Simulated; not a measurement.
Defect calculation, host AlAs

Method: DFT PBE, scalar-relativistic, plane waves, PAW. Settings: 420 eV cutoff, 2×2×2 k-mesh, shifted by half a step, Gaussian smearing of 0.01 eV, collinear spin in charge 0 alone.

Host crystal, relaxed:

```
Al As
1.0
     4.04165    0.00000    0.00000
    -2.02083    3.50017    0.00000
     0.00000    0.00000    6.64117
Al As
2 2
Cartesian
  0.0000 2.3334 0.0046
  2.0208 1.1667 3.3252
  0.0000 2.3334 2.4925
  2.0208 1.1667 5.8130
```

Supercell of 36 atoms, rows in host cell vectors: -1 -2 -1; -1 1 -1; 2 1 -1. Atoms relax at the host's cell from a start displaced at random by 0.06 Å near the defect, so other minima may exist. The cell is small, so energies carry finite-size errors of tenths of an eV. The host's Kohn–Sham gap is 1.70 eV. Atoms are taken from and returned to the elements' standard states. Charged cells are corrected for image charges with the computed static dielectric tensor (mean 11.5) and aligned with the host's potential at far atoms (alignment terms reach 0.07 eV). No band-filling term is added, and the Fermi level counts from the host's valence band top.

The defect is an interstitial at (0.000, 0.000, 0.429) of the host cell.

```tsv
charge	E_f at the valence band top (eV)	over the neutral state (eV)	moment (μB)	largest move (Å)	atoms near the site
+1	-0.96	-1.68	0.00	1.50	3 As at 2.61 Å, 3 Al at 2.80 Å
0	0.73	0.00	1.00	1.49	3 As at 2.61 Å, 3 Al at 2.79 Å
```

Among the charges computed the stable one is +1 at the valence band top, changing to 0 at 1.68 eV. Other sites of the defect weren't tried.

Problem. Which element is it? Judge by the nearest distance in charge 0 and covalent radii.
A. Li
B. B
C. Zr
D. Ta
E. Rb

Solution. A. The nearest neighbour is As at 2.61 Å, and the summed covalent radii with As are 2.03 Å for B, 2.47 Å for Li, 3.39 Å for Rb, 2.89 Å for Ta, 2.94 Å for Zr, so Li fits best. Bonds can miss such sums by a tenth of an ångström or more.

This wurtzite form isn't the usual stable structure of the compound.

Time and hardware: 6 of the runs behind this needed 1.9 s to 8.5 min of wall time each (median 11 s), on 1 to 4 threads of Intel Xeon 6975P-C (Granite Rapids) or Intel Xeon at 2.8 GHz (Skylake/Cascade Lake), where recorded. For example: PBE single point (36 atoms), 5.8 s on 4 threads; PBE relaxation (2 runs, 37 atoms), 55 s to 8.5 min each on 4 threads. Launch command of the longest: `dft run input.yaml --threads 4 --pin off --max-ram 10240MiB --backend cpu --events-out ev --progress --plain --runs-dir out`. The times give a sense of scale, and aren't a controlled comparison. Some machines were shared, and the program was a development build.
